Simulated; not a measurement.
# SiC (zinc blende): energy and pressure against volume

The task, for SiC (zinc blende): map energy and pressure against volume.

Computed with an electronic-structure code (DFT PBE0, scalar-relativistic, plane waves, PAW, unless a step's input says otherwise).

**The experiment to reproduce.**

“Insight into the structural, elastic and electronic properties of a new orthorhombic 6O-SiC polytype”, 2020, pmc:7200658 quotes, for a bulk crystal of SiC: band gap 2.4 eV (indirect).

The results are compared with them further down.

## Step 1: Starting point

It takes space group F-43m (No. 216, cubic). The conventional cell has a = 4.403 Å, b = 4.403 Å, c = 4.403 Å, α = 90.00°, β = 90.00°, γ = 90.00°. Si (site symmetry -43m) has 4 C at 1.91 Å as nearest neighbours. C (site symmetry -43m) is surrounded by 4 Si at 1.91 Å.

Structure file:

```xyz
2
Lattice="0.0000 2.2016 2.2016 2.2016 0.0000 2.2016 2.2016 2.2016 0.0000" Properties=species:S:1:pos:R:3 pbc="T T T"
Si    0.0000    0.0000    0.0000
C     1.1008    1.1008    1.1008
```

## Step 2: Volume × 1.03

The input, input.yaml:

```yaml
crystal:
  lattice:
    - [0.0, 2.2015855622, 2.2015855622]
    - [2.2015855622, 0.0, 2.2015855622]
    - [2.2015855622, 2.2015855622, 0.0]
  atoms:
    - { symbol: Si, position: [0.0, 0.0, 0.0] }
    - { symbol: C, position: [0.25, 0.25, 0.25] }
scf:
  occupations: { method: fixed }
output:
  forces: true
  stress: true
  eigenvalues: true
  write_density: true
  write_potential: true
  elf: true
  volumetric_format: npy
hamiltonian:
  xc: pbe0
basis:
  ecutwfc: 560
kpoints:
  mp_grid: { grid: [6, 6, 6] }
```

Command:

```bash
> dft run input.yaml --threads 8 --pin off --max-ram 16384MiB --backend cpu --events-out ev --progress --plain --runs-dir out
```

The log of the run, shortened:

```text
Warning: output.stress: scf.convergence.dr2_threshold = 1e-7 eV (the SCF's general default) is looser than the 2e-10 eV advised for a printed stress (1e-10 eV for each atom of the cell: 2). What an SCF threshold leaves in a stress goes as its square root, and in the free energy as the [...]
Warning: output.stress: scf.exx.energy_threshold = 1e-6 eV is looser than the 2e-8 eV advised for a stress under a hybrid functional (1e-8 eV for each atom of the cell: 2). Every SCF of the exchange loop can meet its threshold on dr2 while the loop round them stops early: no threshold on [...]
Warning: RAYON_NUM_THREADS=8 ignored (pool sized by the plan → 8); use --threads N
[...]
Pseudopotentials: kind: paw
Pseudopotential: Si, paw, valence charge 4, recommended cutoff 420 eV (normal), Si.paw
Pseudopotential: C, paw, valence charge 4, recommended cutoff 420 eV (normal), C.paw
Functional definition: PBE0
[...]
davidson cushion auto → on  (no smearing: the cushion is to keep the highest requested band from converging to the state above it; pin scf.eigensolver.cushion to override)
Crystal: 2 atoms, lattice volume = 21.342 Å³
Basis set: ecut = 560 eV, 645 PW (Γ), exchange–correlation on 50×50×50 points (8 copies of the dense FFT grid, shifted against one another)
Bands: 8, of which v1, the nominal top of the filled ones, is band 4 counted from 1 (3 counted from 0)
Symmetry: 24 space group operations
Space group: F-43m (ITA 216), of the structure as read, at distance tolerance 2.8e-5 Å
k-points: 16 of 216 (time reversal used)
[...]
SCF iter   1: F=—  HF=-887.146205 eV  |F-HF|=—  |Δ(HF+E_count)|=         —  Δρ=1.72e-3  dr2=5.59e-4  ethr=1.77e-3  ⟨swp⟩=6.2  Hψ=669  notcnv=0
[...]
SCF 1 stopped early in 2 iterations: F = -887.146235 eV  dr2 = 3.69e-5
[...]
Frozen-core exchange: fock
[...]
SCF 2 stopped early in 5 iterations: F = -887.996935 eV  dr2 = 3.42e-6
hybrid outer 1: dexx = +3.708e-3 eV, tail = 8.56e-6 eV
Frozen-core exchange: fock
[...]
SCF iter   2: F=-887.996932 eV  HF=-887.996932 eV  |F-HF|=8.00e-10  |Δ(HF+E_count)|=   2.21e-7  Δρ=6.92e-6  dr2=1.16e-8  ethr=8.64e-9  ⟨swp⟩=3.0  Hψ=343  notcnv=0  defer=1
[...]
hybrid outer 2: dexx = +3.052e-8 eV, tail = 2.41e-8 eV, Δε = 1.79e-3 eV (about 2.08e-4 eV left of the loop's levels)
hybrid SCF converged: 2 outer / 7 inner (+2 warm-up), last move |dexx| = 3.05e-8 eV, tail = 2.41e-8 eV
Stability not checked: this state was not tested for a lower state beside it, because the functional holds exact exchange (a hybrid, or Hartree-Fock), whose exchange loop this test does not read (fock_operator; see scf.lower_state_search)
Free energy (F): -887.996932 eV
Frozen-core exchange: fock
[...]
E sigma→0 (E₀):  -887.996932 eV
Fermi energy:    8.125097 eV
[...]
--- Forces (eV/Å), atoms counted from 1 ---
  atom   1  Si     0.00000000     0.00000000     0.00000000
  atom   2  C     -0.00000000     0.00000000    -0.00000000
[...]
--- Stress (GPa, compression-positive) ---
       -8.189520      -0.000000      -0.000000
       -0.000000      -8.189520       0.000000
       -0.000000       0.000000      -8.189520
  P = ⅓ Tr σ = -8.1895 GPa (-81.895 kbar)
--- Band table (eV; the first three rows and the last of 16) ---
  k-point 0: bands = ["-8.6551", "8.1251", "8.1251", "8.1251", "16.0009", "17.2367", "17.2367", "17.2367"]
[...]
```

Run time: 2.9 s. Hardware: 8 threads of Arm Neoverse V2, shared host; peak memory 0.82 GiB.

Axes a, b and c in the maps are those of this run's conventional cell (a, b, c = 4.403, 4.403, 4.403 Å).

Density in a lattice plane of the grid's cell (edges 4.40 and 4.40 Å, at 0.000 of the third edge), which holds Si.

Ten even steps from '0' (0.04 e/Å³) to '9' (0.42 e/Å³):
```
124787532100000123578742
457998643210001234689975
779998754321112345789997
778888765443334456788887
556677777665556677777665
334456788887778888765443
112345789997779998754321
001234689975457998643210
000123578742124787532100
000123577630003677532100
000123578742124787532100
001234689975457998643210
112345789997779998754321
334456788887778888765443
556677777665556677777665
778888765443334456788887
779998754321112345789997
457998643210001234689975
124787532100000123578742
003677532100000123577630
```
Columns run along the first of these edges and rows up along the second, over one cell in 24 and 20 even steps from the bottom left corner. Atoms in the plane (fractional): Si at (0.00, 0.00), Si at (0.50, 0.50).

ELF in the same plane.

Ten even steps from '0' (0.01) to '9' (0.73):
```
322456531000000013565422
225788643100000134688752
347999864321112346899974
457999876542224567899975
446788888764446788888764
224567899975457999876542
112346899974347999864321
000134688752125788643100
000013565422322456531000
000012444223732244421000
000013565422322456531000
000134688752225788643100
112346899974347999864321
224567899975457999876542
446788888764446788888764
457999876542224567899975
347999864321112346899974
125788643100000134688752
322456531000000013565422
732244421000000012444223
```
Columns run along the first of these edges and rows up along the second, over one cell in 24 and 20 even steps from the bottom left corner. Atoms in the plane (fractional): Si at (0.00, 0.00), Si at (0.50, 0.50).

Both are smooth fields of the valence electrons: close to the nuclei they are not physical.

Outside the cores ELF peaks at 0.93 on the C–Si line, 0.9 Å from C.

## Step 3: Volume × 1.0

The input, input.yaml:

```yaml
crystal:
  lattice:
    - [0.0, 2.18, 2.18]
    - [2.18, 0.0, 2.18]
    - [2.18, 2.18, 0.0]
  atoms:
    - { symbol: Si, position: [0.0, 0.0, 0.0] }
    - { symbol: C, position: [0.25, 0.25, 0.25] }
scf:
  occupations: { method: fixed }
output:
  forces: true
  stress: true
  eigenvalues: true
hamiltonian:
  xc: pbe0
basis:
  ecutwfc: 560
kpoints:
  mp_grid: { grid: [6, 6, 6] }
```

Command:

```bash
> dft run input.yaml --threads 8 --pin off --max-ram 16384MiB --backend cpu --events-out ev --progress --plain --runs-dir out
```

The log of the run, shortened:

```text
Warning: output.stress: scf.convergence.dr2_threshold = 1e-7 eV (the SCF's general default) is looser than the 2e-10 eV advised for a printed stress (1e-10 eV for each atom of the cell: 2). What an SCF threshold leaves in a stress goes as its square root, and in the free energy as the [...]
Warning: output.stress: scf.exx.energy_threshold = 1e-6 eV is looser than the 2e-8 eV advised for a stress under a hybrid functional (1e-8 eV for each atom of the cell: 2). Every SCF of the exchange loop can meet its threshold on dr2 while the loop round them stops early: no threshold on [...]
Warning: RAYON_NUM_THREADS=8 ignored (pool sized by the plan → 8); use --threads N
[...]
Pseudopotentials: kind: paw
Pseudopotential: Si, paw, valence charge 4, recommended cutoff 420 eV (normal), Si.paw
Pseudopotential: C, paw, valence charge 4, recommended cutoff 420 eV (normal), C.paw
Functional definition: PBE0
[...]
davidson cushion auto → on  (no smearing: the cushion is to keep the highest requested band from converging to the state above it; pin scf.eigensolver.cushion to override)
Crystal: 2 atoms, lattice volume = 20.720 Å³
[...]
hybrid outer 1: dexx = +3.585e-3 eV, tail = 3.28e-6 eV
Frozen-core exchange: fock
[...]
SCF iter   2: F=-888.016766 eV  HF=-888.016766 eV  |F-HF|=1.54e-9  |Δ(HF+E_count)|=   5.47e-8  Δρ=6.59e-6  dr2=5.14e-9  ethr=2.39e-9  ⟨swp⟩=3.6  Hψ=406  notcnv=0
[...]
hybrid outer 2: dexx = +2.053e-8 eV, tail = 1.09e-8 eV, Δε = 8.70e-4 eV (about 7.65e-5 eV left of the loop's levels)
hybrid SCF converged: 2 outer / 8 inner (+2 warm-up), last move |dexx| = 2.05e-8 eV, tail = 1.09e-8 eV
Stability not checked: this state was not tested for a lower state beside it, because the functional holds exact exchange (a hybrid, or Hartree-Fock), whose exchange loop this test does not read (fock_operator; see scf.lower_state_search)
Free energy (F): -888.016766 eV
Frozen-core exchange: fock
[...]
E sigma→0 (E₀):  -888.016766 eV
Fermi energy:    8.482016 eV
[...]
--- Forces (eV/Å), atoms counted from 1 ---
  atom   1  Si     0.00000000    -0.00000000    -0.00000000
  atom   2  C     -0.00000000     0.00000000    -0.00000000
[...]
--- Stress (GPa, compression-positive) ---
       -1.873571       0.000000      -0.000000
       -0.000000      -1.873571       0.000000
        0.000000       0.000000      -1.873571
  P = ⅓ Tr σ = -1.8736 GPa (-18.736 kbar)
--- Band table (eV; the first three rows and the last of 16) ---
  k-point 0: bands = ["-8.5379", "8.4820", "8.4820", "8.4820", "16.7300", "17.8159", "17.8159", "17.8159"]
[...]
```

It took 2.4 s on 8 threads of Arm Neoverse V2, shared host; peak memory 0.81 GiB.

## Step 4: Volume × 0.96

input.yaml, as its differences from that of step 3:

```diff
@@ -2,5 +2,5 @@
   lattice:
-    - [0.0, 2.18, 2.18]
-    - [2.18, 0.0, 2.18]
-    - [2.18, 2.18, 0.0]
+    - [0.0, 2.1505369288, 2.1505369288]
+    - [2.1505369288, 0.0, 2.1505369288]
+    - [2.1505369288, 2.1505369288, 0.0]
   atoms:
```

Command:

```bash
> dft run input.yaml --threads 8 --pin off --max-ram 16384MiB --backend cpu --events-out ev --progress --plain --runs-dir out
```

The log of the run, shortened:

```text
Warning: output.stress: scf.convergence.dr2_threshold = 1e-7 eV (the SCF's general default) is looser than the 2e-10 eV advised for a printed stress (1e-10 eV for each atom of the cell: 2). What an SCF threshold leaves in a stress goes as its square root, and in the free energy as the [...]
Warning: output.stress: scf.exx.energy_threshold = 1e-6 eV is looser than the 2e-8 eV advised for a stress under a hybrid functional (1e-8 eV for each atom of the cell: 2). Every SCF of the exchange loop can meet its threshold on dr2 while the loop round them stops early: no threshold on [...]
Warning: RAYON_NUM_THREADS=8 ignored (pool sized by the plan → 8); use --threads N
[...]
Pseudopotentials: kind: paw
Pseudopotential: Si, paw, valence charge 4, recommended cutoff 420 eV (normal), Si.paw
Pseudopotential: C, paw, valence charge 4, recommended cutoff 420 eV (normal), C.paw
Functional definition: PBE0
[...]
davidson cushion auto → on  (no smearing: the cushion is to keep the highest requested band from converging to the state above it; pin scf.eigensolver.cushion to override)
Crystal: 2 atoms, lattice volume = 19.892 Å³
[...]
hybrid outer 1: dexx = +3.440e-3 eV, tail = 7.31e-6 eV
Frozen-core exchange: fock
[...]
SCF iter   2: F=-888.001445 eV  HF=-888.001445 eV  |F-HF|=1.31e-9  |Δ(HF+E_count)|=   1.81e-7  Δρ=6.77e-6  dr2=1.00e-8  ethr=6.97e-9  ⟨swp⟩=3.1  Hψ=348  notcnv=0  defer=1
[...]
hybrid outer 2: dexx = +2.563e-8 eV, tail = 2.11e-8 eV, Δε = 1.59e-3 eV (about 1.88e-4 eV left of the loop's levels)
hybrid SCF converged: 2 outer / 7 inner (+2 warm-up), last move |dexx| = 2.56e-8 eV, tail = 2.11e-8 eV
Stability not checked: this state was not tested for a lower state beside it, because the functional holds exact exchange (a hybrid, or Hartree-Fock), whose exchange loop this test does not read (fock_operator; see scf.lower_state_search)
Free energy (F): -888.001445 eV
Frozen-core exchange: fock
[...]
E sigma→0 (E₀):  -888.001445 eV
Fermi energy:    8.988165 eV
[...]
--- Forces (eV/Å), atoms counted from 1 ---
  atom   1  Si     0.00000000    -0.00000000    -0.00000000
  atom   2  C     -0.00000000    -0.00000000    -0.00000000
[...]
--- Stress (GPa, compression-positive) ---
        8.121865       0.000000      -0.000000
       -0.000000       8.121865       0.000000
       -0.000000       0.000000       8.121865
  P = ⅓ Tr σ = 8.1219 GPa (81.219 kbar)
--- Band table (eV; the first three rows and the last of 16) ---
  k-point 0: bands = ["-8.3698", "8.9882", "8.9882", "8.9882", "17.7521", "18.6395", "18.6395", "18.6395"]
[...]
```

It took 2.4 s on 8 threads of Arm Neoverse V2, shared host; peak memory 0.8 GiB.

## Step 5: Volume × 0.92

The input, input.yaml:

```yaml
crystal:
  lattice:
    - [0.0, 2.1202436412, 2.1202436412]
    - [2.1202436412, 0.0, 2.1202436412]
    - [2.1202436412, 2.1202436412, 0.0]
  atoms:
    - { symbol: Si, position: [0.0, 0.0, 0.0] }
    - { symbol: C, position: [0.25, 0.25, 0.25] }
scf:
  occupations: { method: fixed }
output:
  forces: true
  stress: true
  eigenvalues: true
  write_density: true
  write_potential: true
  elf: true
  volumetric_format: npy
hamiltonian:
  xc: pbe0
basis:
  ecutwfc: 560
kpoints:
  mp_grid: { grid: [6, 6, 6] }
```

Command:

```bash
> dft run input.yaml --threads 8 --pin off --max-ram 16384MiB --backend cpu --events-out ev --progress --plain --runs-dir out
```

The log of the run, shortened:

```text
Warning: output.stress: scf.convergence.dr2_threshold = 1e-7 eV (the SCF's general default) is looser than the 2e-10 eV advised for a printed stress (1e-10 eV for each atom of the cell: 2). What an SCF threshold leaves in a stress goes as its square root, and in the free energy as the [...]
Warning: output.stress: scf.exx.energy_threshold = 1e-6 eV is looser than the 2e-8 eV advised for a stress under a hybrid functional (1e-8 eV for each atom of the cell: 2). Every SCF of the exchange loop can meet its threshold on dr2 while the loop round them stops early: no threshold on [...]
Warning: RAYON_NUM_THREADS=8 ignored (pool sized by the plan → 8); use --threads N
[...]
Pseudopotentials: kind: paw
Pseudopotential: Si, paw, valence charge 4, recommended cutoff 420 eV (normal), Si.paw
Pseudopotential: C, paw, valence charge 4, recommended cutoff 420 eV (normal), C.paw
Functional definition: PBE0
[...]
davidson cushion auto → on  (no smearing: the cushion is to keep the highest requested band from converging to the state above it; pin scf.eigensolver.cushion to override)
Crystal: 2 atoms, lattice volume = 19.063 Å³
[...]
hybrid outer 1: dexx = +3.299e-3 eV, tail = 6.35e-6 eV
Frozen-core exchange: fock
[...]
SCF iter   2: F=-887.929088 eV  HF=-887.929088 eV  |F-HF|=9.45e-10  |Δ(HF+E_count)|=   1.27e-7  Δρ=6.21e-6  dr2=8.68e-9  ethr=4.96e-9  ⟨swp⟩=3.4  Hψ=362  notcnv=0  defer=1
[...]
hybrid outer 2: dexx = +2.584e-8 eV, tail = 1.83e-8 eV, Δε = 1.57e-3 eV (about 1.74e-4 eV left of the loop's levels)
hybrid SCF converged: 2 outer / 7 inner (+2 warm-up), last move |dexx| = 2.58e-8 eV, tail = 1.83e-8 eV
Stability not checked: this state was not tested for a lower state beside it, because the functional holds exact exchange (a hybrid, or Hartree-Fock), whose exchange loop this test does not read (fock_operator; see scf.lower_state_search)
Free energy (F): -887.929088 eV
Frozen-core exchange: fock
[...]
E sigma→0 (E₀):  -887.929088 eV
Fermi energy:    9.532605 eV
[...]
--- Forces (eV/Å), atoms counted from 1 ---
  atom   1  Si     0.00000000     0.00000000     0.00000000
  atom   2  C     -0.00000000     0.00000000     0.00000000
[...]
--- Stress (GPa, compression-positive) ---
       20.252034       0.000000      -0.000000
       -0.000000      20.252034       0.000000
       -0.000000       0.000000      20.252034
  P = ⅓ Tr σ = 20.2520 GPa (202.520 kbar)
--- Band table (eV; the first three rows and the last of 16) ---
  k-point 0: bands = ["-8.1862", "9.5326", "9.5326", "9.5326", "18.8371", "19.5284", "19.5284", "19.5284"]
[...]
```

It took 2.7 s on 8 threads of Arm Neoverse V2, shared host; peak memory 0.69 GiB.

The maps below are laid out on this run's own conventional cell (a, b, c = 4.240, 4.240, 4.240 Å).

Density in a lattice plane of the grid's cell (edges 4.24 and 4.24 Å, at 0.000 of the third edge), which holds Si.

Ten even steps from '0' (0.05 e/Å³) to '9' (0.46 e/Å³):
```
013687642110001124678631
346898653211111235689864
678999764322222346799987
778999876543334567899987
556778887765556778887765
334567899987778999876543
222346799987678999764322
111235689864346898653211
001124678631014677642110
000124577520002577542100
001124678631013687642110
111235689864346898653211
222346799987678999764322
334567899987778999876543
556778887765556778887765
778999876543334567899987
678999764322222346799987
346898653211111235689864
014677642110001124678631
002577542100000124577520
```
Columns run along the first of these edges and rows up along the second, over one cell in 24 and 20 even steps from the bottom left corner. Atoms in the plane (fractional): Si at (0.00, 0.00), Si at (0.50, 0.50).

ELF in the same plane.

Ten even steps from '0' (0.02) to '9' (0.73):
```
322355532100000123555322
124688753210001235788642
346999865321112357899964
457999987543234578999975
446789998764446789998764
234578999975457999987543
112357899964246999865321
001235788642124688753210
000123555322322355532100
000012443213631234421000
000123555322322355532100
001235788642124688753210
112357899964346999865321
234578999975457999987543
446789998764446789998764
457999987543234578999975
246999865321112357899964
124688753210001235788642
322355532100000123555322
631234421000000012443213
```
Columns run along the first of these edges and rows up along the second, over one cell in 24 and 20 even steps from the bottom left corner. Atoms in the plane (fractional): Si at (0.00, 0.00), Si at (0.50, 0.50).

Both are smooth fields of the valence electrons: close to the nuclei they are not physical.

The highest ELF values outside the cores: 0.93 on the Si–C line, 0.9 Å from Si.

## Step 6: Volume × 0.88

The input, input.yaml:

```yaml
crystal:
  lattice:
    - [0.0, 2.0890590577, 2.0890590577]
    - [2.0890590577, 0.0, 2.0890590577]
    - [2.0890590577, 2.0890590577, 0.0]
  atoms:
    - { symbol: Si, position: [0.0, 0.0, 0.0] }
    - { symbol: C, position: [0.25, 0.25, 0.25] }
scf:
  occupations: { method: fixed }
output:
  forces: true
  stress: true
  eigenvalues: true
hamiltonian:
  xc: pbe0
basis:
  ecutwfc: 560
kpoints:
  mp_grid: { grid: [6, 6, 6] }
```

Command:

```bash
> dft run input.yaml --threads 8 --pin off --max-ram 16384MiB --backend cpu --events-out ev --progress --plain --runs-dir out
```

The log of the run, shortened:

```text
Warning: output.stress: scf.convergence.dr2_threshold = 1e-7 eV (the SCF's general default) is looser than the 2e-10 eV advised for a printed stress (1e-10 eV for each atom of the cell: 2). What an SCF threshold leaves in a stress goes as its square root, and in the free energy as the [...]
Warning: output.stress: scf.exx.energy_threshold = 1e-6 eV is looser than the 2e-8 eV advised for a stress under a hybrid functional (1e-8 eV for each atom of the cell: 2). Every SCF of the exchange loop can meet its threshold on dr2 while the loop round them stops early: no threshold on [...]
Warning: RAYON_NUM_THREADS=8 ignored (pool sized by the plan → 8); use --threads N
[...]
Pseudopotentials: kind: paw
Pseudopotential: Si, paw, valence charge 4, recommended cutoff 420 eV (normal), Si.paw
Pseudopotential: C, paw, valence charge 4, recommended cutoff 420 eV (normal), C.paw
Functional definition: PBE0
[...]
davidson cushion auto → on  (no smearing: the cushion is to keep the highest requested band from converging to the state above it; pin scf.eigensolver.cushion to override)
Crystal: 2 atoms, lattice volume = 18.234 Å³
[...]
hybrid outer 1: dexx = +3.163e-3 eV, tail = 6.09e-6 eV
Frozen-core exchange: fock
[...]
SCF iter   2: F=-887.787449 eV  HF=-887.787449 eV  |F-HF|=9.87e-10  |Δ(HF+E_count)|=   1.13e-7  Δρ=6.11e-6  dr2=8.14e-9  ethr=4.30e-9  ⟨swp⟩=3.4  Hψ=374  notcnv=0
[...]
hybrid outer 2: dexx = +2.645e-8 eV, tail = 1.73e-8 eV, Δε = 1.64e-3 eV (about 1.78e-4 eV left of the loop's levels)
hybrid SCF converged: 2 outer / 7 inner (+2 warm-up), last move |dexx| = 2.64e-8 eV, tail = 1.73e-8 eV
Stability not checked: this state was not tested for a lower state beside it, because the functional holds exact exchange (a hybrid, or Hartree-Fock), whose exchange loop this test does not read (fock_operator; see scf.lower_state_search)
Free energy (F): -887.787449 eV
Frozen-core exchange: fock
[...]
E sigma→0 (E₀):  -887.787449 eV
Fermi energy:    10.119852 eV
[...]
--- Forces (eV/Å), atoms counted from 1 ---
  atom   1  Si     0.00000000    -0.00000000    -0.00000000
  atom   2  C     -0.00000000     0.00000000     0.00000000
[...]
--- Stress (GPa, compression-positive) ---
       34.999909       0.000000       0.000000
        0.000000      34.999909       0.000000
        0.000000       0.000000      34.999909
  P = ⅓ Tr σ = 34.9999 GPa (349.999 kbar)
--- Band table (eV; the first three rows and the last of 16) ---
  k-point 0: bands = ["-7.9848", "10.1199", "10.1199", "10.1199", "19.9926", "20.4905", "20.4905", "20.4905"]
[...]
```

Run time: 2.2 s. Hardware: 8 threads of Arm Neoverse V2, shared host; peak memory 0.68 GiB.

(Part 1 of 2 ends here.)
